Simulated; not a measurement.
# TePd (P6_3/mmc): reference runs

Aim: a first look at TePd with PBEsol, on the cell as given and on a disturbed one.

Everything below comes from runs of the program. Logs are shortened: lines on timing, memory, paths and dates and some standing lists are left out, and cuts for length are marked.

## 1. The crystal as given

The structure is hexagonal, space group P6_3/mmc (No. 194). The conventional cell has a = 4.152 Å, b = 4.152 Å, c = 5.672 Å, α = 90.00°, β = 90.00°, γ = 120.00°. Around Te (site symmetry -6m2) lie 6 Pd at 2.79 Å. Pd (site symmetry -3m) is surrounded by 6 Te at 2.79 Å and 2 Pd at 2.84 Å.

## 2. Single point, PBEsol

Input file input.yaml:

```yaml
crystal:
  lattice:
    - [4.1521, 0.0, 0.0]
    - [-2.07605, 3.5958240791, 0.0]
    - [0.0, 0.0, 5.6719]
  atoms:
    - { symbol: Te, position: [0.6666666667, 0.3333333333, 0.75] }
    - { symbol: Te, position: [0.3333333333, 0.6666666667, 0.25] }
    - { symbol: Pd, position: [0.0, 0.0, 0.5] }
    - { symbol: Pd, position: [0.0, 0.0, 0.0] }
kpoints:
  mp_grid: { grid: [7, 7, 5] }
scf:
  occupations: { method: fermi_dirac, width: 0.05 }
hamiltonian:
  xc: pbesol
  pseudopotentials: { kind: all_electron, lapw: { basis_error: 0.001 } }
output:
  forces: true
  stress: true
  eigenvalues: true
  populations: true
```

Potentials or basis: all-electron LAPW, scalar-relativistic.

Started as:

```bash
$ dft run input.yaml --threads 2 --pin off --max-ram 8192MiB --backend cpu --events-out ev --progress --plain --runs-dir out
```

The log of the run:

```text
Warning: RAYON_NUM_THREADS=2 ignored (pool sized by the plan → 2); use --threads N
Te: projections on atomic orbitals take those of the free atom 1s2 2s2 2p6 3s2 3p6 3d10 4s2 4p6 4d10 5s2 5p4, of charge +0.00 (hamiltonian.pseudopotentials.projection_atoms)
Pd: projections on atomic orbitals take those of the free atom 1s2 2s2 2p6 3s2 3p6 3d10 4s2 4p6 4d10, of charge +0.00 (hamiltonian.pseudopotentials.projection_atoms)
LAPW: plane waves up to 8.203 Å⁻¹, error target 1.0e-3 eV per atom; small_component_spin mean_spin; Pd in spheres of 1.400 Å, 28 of its electrons in bands, Dirac shells []; Te in spheres of 1.385 Å, 24 of its electrons in bands, Dirac shells [] (how accurate: hamiltonian.pseudopotentials.lapw.basis_error, Limitations)
Engine: dft, x86_64-unknown-linux-gnu
Pseudopotentials: kind: all_electron
Pseudopotential: Te, LAPW, valence charge 24, lapw/all_electron/scalar/gaussian/Te, Koelling and Harmon's equation, gaussian nucleus
Pseudopotential: Pd, LAPW, valence charge 28, lapw/all_electron/scalar/gaussian/Pd, Koelling and Harmon's equation, gaussian nucleus
Functional definition: PBEsol
  exchange = pbesol_x
  correlation = pbesol_c
Crystal: 4 atoms, lattice volume = 84.683 Å³
Basis set: ecut = 256.35173045416207 eV, 783 PW (Γ), exchange–correlation at level 2
Bands: 63, of which v1, the nominal top of the filled ones, is band 52 counted from 1 (51 counted from 0)
Symmetry: 24 space group operations
Space group: P63/mmc (ITA 194), of the structure as read, at distance tolerance 4.4e-5 Å
k-points: 24 of 245
Non-local potential: Te, projectors of the file, none
Non-local potential: Pd, projectors of the file, none
Initial density: superposition of atomic densities (chi_scale 0.1, normalization cell, long waves kept (reshape's long-wave potential 0.00 eV rms))
Initial wavefunctions: plane waves of lowest kinetic energy (no species holds an atomic orbital)
Functional: x = pbesol(κ = 0.804, μ = 0.12345679012345678), c = pbesol(β = 0.046)
iter 1 solved again at ethr=4.29e-3 eV; its pass at ethr=1.00e-1 eV (dr2=4.46e0 eV) is discarded
SCF iter   1: F=—  HF=-644097.868617 eV  |F-HF|=—  |Δ(HF+E_count)|=         —  Δρ=5.50e-2  dr2=4.47e0  ethr=4.29e-3  ⟨swp⟩=2.0  Hψ=9487  notcnv=0
preconditioner: auto → LDOS  [metal: Δε(μ)=0.057 eV  Ē_g=9.889 eV  σ=0.050 eV  W_gap=0.27  n_scr=34 (ndim 8)  ℏωp=22.8 eV  f_vac=0.055  D(μ)=3.17/eV (n_scr^D=22)  β→1.0]
iter 2 solved again at ethr=1.94e-4 eV; its pass at ethr=4.29e-3 eV (dr2=2.02e-1 eV) is discarded
SCF iter   2: F=—  HF=-644095.221748 eV  |F-HF|=—  |Δ(HF+E_count)|=    2.65e0  Δρ=1.33e-2  dr2=2.01e-1  ethr=1.94e-4  ⟨swp⟩=2.0  Hψ=7575  notcnv=0
SCF iter   3: F=—  HF=-644094.504014 eV  |F-HF|=—  |Δ(HF+E_count)|=   7.18e-1  Δρ=5.28e-3  dr2=2.82e-2  ethr=1.94e-4  ⟨swp⟩=3.0  Hψ=4881  notcnv=0
SCF iter   4: F=—  HF=-644094.405622 eV  |F-HF|=—  |Δ(HF+E_count)|=         —  Δρ=1.62e-3  dr2=3.93e-3  ethr=2.71e-5  ⟨swp⟩=2.0  Hψ=4382  notcnv=0
the basis was enlarged: its passes take 397.6 KiB over the memory plan, 2 of 2 planned eigensolver slots
SCF iter   5: F=—  HF=-644094.401970 eV  |F-HF|=—  |Δ(HF+E_count)|=   3.65e-3  Δρ=3.17e-4  dr2=1.54e-4  ethr=3.78e-6  ⟨swp⟩=2.0  Hψ=4380  notcnv=0
SCF iter   6: F=—  HF=-644094.401873 eV  |F-HF|=—  |Δ(HF+E_count)|=   9.71e-5  Δρ=7.97e-5  dr2=7.25e-6  ethr=1.48e-7  ⟨swp⟩=2.0  Hψ=4380  notcnv=0
SCF iter   7: F=—  HF=-644094.401873 eV  |F-HF|=—  |Δ(HF+E_count)|=   2.88e-7  Δρ=1.35e-5  dr2=6.31e-8  ethr=6.97e-9  ⟨swp⟩=2.0  Hψ=4380  notcnv=0
SCF iter   8: F=-644094.401873 eV  HF=-644094.401873 eV  |F-HF|=1.16e-9  |Δ(HF+E_count)|=   3.05e-8  Δρ=2.55e-6  dr2=2.60e-9  ethr=6.07e-11  ⟨swp⟩=2.8  Hψ=4435  notcnv=0
SCF 1 converged in 8 iterations: F = -644094.401873 eV  dr2 = 2.60e-9
SCF converged after 8 iterations
Free energy (F): -644094.401873 eV
Harris-Foulkes:  -644094.401873 eV  (|F-HF|=1.16e-9)
Internal energy: -644094.384224 eV  (E = F + TS)
E sigma→0 (E₀):  -644094.393049 eV
Entropy (-TS):   -0.017649 eV (-4.412 meV/atom)
Fermi energy:    17.051347 eV
--- Per-component energies (eV) ---
  E_band       = -8522.933671
  E_kinetic    = 676745.283973
  E_xc         = -17137.486790
  E_electrostatic = -1303702.181408  (all electrons and nuclei)
  E_smearing   = -0.017649  (= −TS)
  E_closure    = 0.000000  (closes the sum)
  E_atoms      = -644076.961637  (free atoms, spherical and without spin; not in F)
  Σ components = -644094.401873   (vs F -644094.401873, Δ=0.00e0)
  Basis errors (estimates in eV, not in F): energy 3.5e-4 per atom: plane waves 3.1e-4 (1.7e-4 summed), levels above the bands 5.4e-87, relativity 1.7e-8, radial functions 4.0e-5, core shells 3.2e-8; eigenvalues (radial functions only) 1.5e-6; not estimated: angular momenta, meshes, grids; target (lapw.basis_error) 1.0e-3; muffin-tin radii Pd 1.400 Å, Te 1.385 Å
--- Forces (eV/Å), atoms counted from 1 ---
  atom   1  Te     0.00000000     0.00000000     0.00000000
  atom   2  Te     0.00000000    -0.00000000    -0.00000000
  atom   3  Pd    -0.00000000     0.00000000     0.00000000
  atom   4  Pd     0.00000000     0.00000000    -0.00000000
  max |Σ_I F_I| component: 5.78e-18 eV/Å
--- Stress (GPa, compression-positive) ---
       -0.411954      -0.000000      -0.000000
       -0.000000      -0.411954      -0.000000
       -0.000000      -0.000000      -1.288559
  P = ⅓ Tr σ = -0.7042 GPa (-7.042 kbar)
--- Band table (eV; the first three rows and the last of 24) ---
  k-point 0: bands = ["-307.8934", "-307.8934", "-307.8934", "-307.8934", "-307.8503", "-307.8503", "-307.8503", "-307.8503", "-307.8395", "-307.8395", "-142.9177", "-142.9177", "-93.0232", "-93.0232", "-93.0232", "-93.0232", "-93.0166", "-93.0165", "-67.5705", "-67.5581", "-33.4101", "-33.3638", "-33.3638", "-33.3480", "-33.3480", "-33.2471", "-20.4637", "-20.4637", "-20.4618", "-20.4618", "-20.4608", "-20.4608", "-20.4506", "-20.4502", "-20.4491", "-20.4491", "3.5037", "5.8874", "10.4673", "11.5543", "11.5543", "12.4935", "13.3241", "13.3241", "13.7808", "13.7808", "14.8307", "14.8307", "15.9134", "15.9134", "16.7356", "17.5041", "18.8023", "18.8023", "19.3016", "20.2991", "22.2020", "22.2020", "25.0975", "25.0975", "25.4156", "25.9699", "26.7873"]
  k-point 1: bands = ["-307.8934", "-307.8934", "-307.8934", "-307.8934", "-307.8503", "-307.8503", "-307.8503", "-307.8503", "-307.8395", "-307.8395", "-142.9177", "-142.9177", "-93.0232", "-93.0232", "-93.0232", "-93.0232", "-93.0165", "-93.0165", "-67.5693", "-67.5593", "-33.3946", "-33.3623", "-33.3623", "-33.3495", "-33.3495", "-33.2628", "-20.4637", "-20.4637", "-20.4626", "-20.4626", "-20.4590", "-20.4590", "-20.4505", "-20.4502", "-20.4501", "-20.4501", "3.6581", "5.5157", "11.0239", "11.6940", "11.6940", "12.6611", "13.4210", "13.4210", "13.4262", "13.4262", "14.5262", "14.5262", "16.2096", "16.5076", "16.5076", "16.6002", "18.6634", "18.6634", "19.8282", "21.0555", "22.2874", "22.2874", "24.3126", "24.3126", "24.8044", "25.4579", "26.3967"]
  k-point 2: bands = ["-307.8934", "-307.8934", "-307.8934", "-307.8934", "-307.8503", "-307.8503", "-307.8503", "-307.8503", "-307.8395", "-307.8395", "-142.9177", "-142.9177", "-93.0232", "-93.0232", "-93.0232", "-93.0232", "-93.0165", "-93.0165", "-67.5662", "-67.5624", "-33.3583", "-33.3583", "-33.3541", "-33.3535", "-33.3535", "-33.3038", "-20.4635", "-20.4635", "-20.4632", "-20.4632", "-20.4560", "-20.4560", "-20.4527", "-20.4527", "-20.4504", "-20.4503", "4.1045", "4.7803", "12.0997", "12.0997", "12.1989", "12.7225", "12.7225", "12.8952", "13.7093", "13.7093", "14.1052", "14.1052", "15.3458", "15.3483", "17.4448", "17.4448", "18.2149", "18.2149", "20.9123", "21.7339", "22.6044", "22.6044", "23.2772", "23.2772", "23.8504", "23.9908", "27.6324"]
  k-point 23: bands = ["-307.8934", "-307.8934", "-307.8934", "-307.8934", "-307.8503", "-307.8503", "-307.8503", "-307.8503", "-307.8395", "-307.8395", "-142.9177", "-142.9177", "-93.0232", "-93.0232", "-93.0232", "-93.0232", "-93.0165", "-93.0165", "-67.5662", "-67.5623", "-33.3598", "-33.3594", "-33.3549", "-33.3545", "-33.3539", "-33.3037", "-20.4623", "-20.4621", "-20.4615", "-20.4609", "-20.4574", "-20.4570", "-20.4564", "-20.4531", "-20.4472", "-20.4472", "5.1858", "5.2764", "11.0421", "11.1997", "11.7356", "12.2775", "12.6530", "12.9303", "13.7046", "14.0298", "14.0919", "14.3150", "14.5411", "14.6850", "15.0629", "15.3590", "18.3774", "18.9892", "21.9264", "22.0294", "22.8571", "23.1946", "24.5520", "24.7314", "25.6288", "25.9488", "27.4342"]
--- Löwdin populations: 4 sites ---
  site symbol       q [e]
     0     Te     52.4224
     1     Te     52.4224
     2     Pd     45.3323
     3     Pd     45.3323
  spilling = 0.002503 (of n_electrons = 196.000000)
```

Run time: 30 s. Hardware: 2 threads of Intel Xeon at 2.50GHz (Skylake/Cascade Lake), shared host; peak memory 0.55 GiB.

What came out:

| Property | Result |
| --- | --- |
| Free energy | -644094.4019 eV |
| Pressure | -0.7 GPa |
| Band gap on the k mesh | none (metal or under the smearing width) |
| Loewdin charges | Te -0.42; Pd +0.67 e |

Caveat: the atomic charges don't sum to the cell's charge.

## 3. Single point, PBEsol (atoms moved at random, drawn with an rms of 0.05 Å)

Input file input.yaml:

```yaml
crystal:
  lattice:
    - [4.1521, 0.0, 0.0]
    - [-2.07605, 3.5958240791, 0.0]
    - [0.0, 0.0, 5.6719]
  atoms:
    - { symbol: Te, position: [0.669435, 0.337275, 0.748934] }
    - { symbol: Te, position: [0.335467, 0.667464, 0.243508] }
    - { symbol: Pd, position: [0.015285, 0.011723, 0.508757] }
    - { symbol: Pd, position: [-0.013587, 0.004649, 0.000515] }
kpoints:
  mp_grid: { grid: [7, 7, 5] }
scf:
  occupations: { method: fermi_dirac, width: 0.05 }
hamiltonian:
  xc: pbesol
  pseudopotentials: { kind: all_electron, lapw: { basis_error: 0.001 } }
output:
  forces: true
  stress: true
  eigenvalues: true
  populations: true
```

Potentials or basis: all-electron LAPW, scalar-relativistic.

Started as:

```bash
$ dft run input.yaml --threads 2 --pin off --max-ram 8192MiB --backend cpu --events-out ev --progress --plain --runs-dir out
```

Wall time 3.8 min (2 threads of Intel Xeon at 2.50GHz (Skylake/Cascade Lake), shared host); peak memory 1.3 GiB.

Results (log left out):

```
Free energy            : -644094.3768 eV
Pressure               : -0.5 GPa
Largest force          : 0.426 eV/Å
Band gap on the k mesh : none (metal or under the smearing width)
Loewdin charges        : Te -0.42, -0.43; Pd +0.66, +0.67 e
```

Forces in eV/Å, atoms in the order of the input:
```
Te  -0.036  0.077  0.031
Te  -0.125  0.075  0.242
Pd  -0.055 -0.103 -0.410
Pd   0.216 -0.050  0.137
```

Stress tensor (GPa, compression positive):
```
-0.06  0.18  0.01
 0.18 -0.23 -0.01
 0.01 -0.01 -1.12
```

Levels at points of the mesh, in eV from the Fermi level:
```tsv
k point	band 48	band 49	band 50	band 51	band 52	band 53	band 54	band 55	band 56	band 57
(0.00, 0.00, 0.00)	-2.25	-1.10	-1.08	-0.32	0.45	1.73	1.76	2.28	3.24	5.15
```

Caveat: the atomic charges don't sum to the cell's charge.
